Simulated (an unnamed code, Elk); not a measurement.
**Spin–orbit splittings in Ca**

```xyz
1
Lattice="-2.2400 2.2400 2.2400 2.2400 -2.2400 2.2400 2.2400 2.2400 -2.2400" Properties=species:S:1:pos:R:3 pbc="T T T"
Ca    0.0000    0.0000    0.0000
```

Conventional cell: a = 4.480 Å, b = 4.480 Å, c = 4.480 Å, α = 90.00°, β = 90.00°, γ = 90.00°. Around Ca (atom 1) lie 8 Ca at 3.88 Å.

The cell is a measured one (Crystallography Open Database entry 9011034); the temperature and pressure of the measurement aren't taken into account, and nothing was relaxed. It was measured hot, at 740 K.

Methods: DFT, PBE, all-electron APW+lo, Dirac cores, scalar-relativistic bands (Elk 11.2.3 with local patches); DFT, PBE, all-electron APW+lo, Dirac cores, scalar-relativistic bands with second-variational spin-orbit coupling (Elk 11.2.3 with local patches).

Numerical set-up: a Γ-centred 9×9×9 k mesh, Fermi–Dirac smearing of 0.0816 eV, R·Kmax = 8 on the mean sphere radius, lmax = 10, no spin polarisation; local orbitals for empty d or f shells were added to the species files; the unnamed code's LAPW agrees with Elk's plain run of this crystal in finding no gap (where the two part, Elk's levels and gaps are left out).

Levels between -8 and 5 eV, each run counted from its own valence-band top where it has a gap, else its Fermi level. Scalar levels are listed once for both spins; with the coupling every spinor state is counted. Levels near the edges of the range can cross them.

Task: At Γ (0.000, 0.000, 0.000) the scalar-relativistic levels are -3.95, 2.20 (×3), 3.18 (×2). What are they with spin–orbit coupling?

Result: -3.95 (×2), 2.19 (×4), 2.21 (×2), 3.18 (×4).

Task: At N (0.000, 0.000, 0.500) the scalar-relativistic levels are -0.87, -0.07, 1.31, 3.08, 3.44, 4.13, 4.99. What are they with spin–orbit coupling?

Result: -0.87 (×2), -0.07 (×2), 1.31 (×2), 3.08 (×2), 3.44 (×2), 4.13 (×2), 4.99 (×2).

Task: At H (0.500, -0.500, 0.500) the scalar-relativistic levels are 0.12 (×2), 3.67 (×3), 3.93 (×3). What are they with spin–orbit coupling?

Result: 0.12 (×4), 3.64 (×2), 3.69 (×4), 3.92 (×4), 3.94 (×2).

Wall times: unnamed code, 3.6 s on one thread (processor not recorded). The times give a sense of scale. Some hosts were shared, so the times are rough. The unnamed code was a development build.
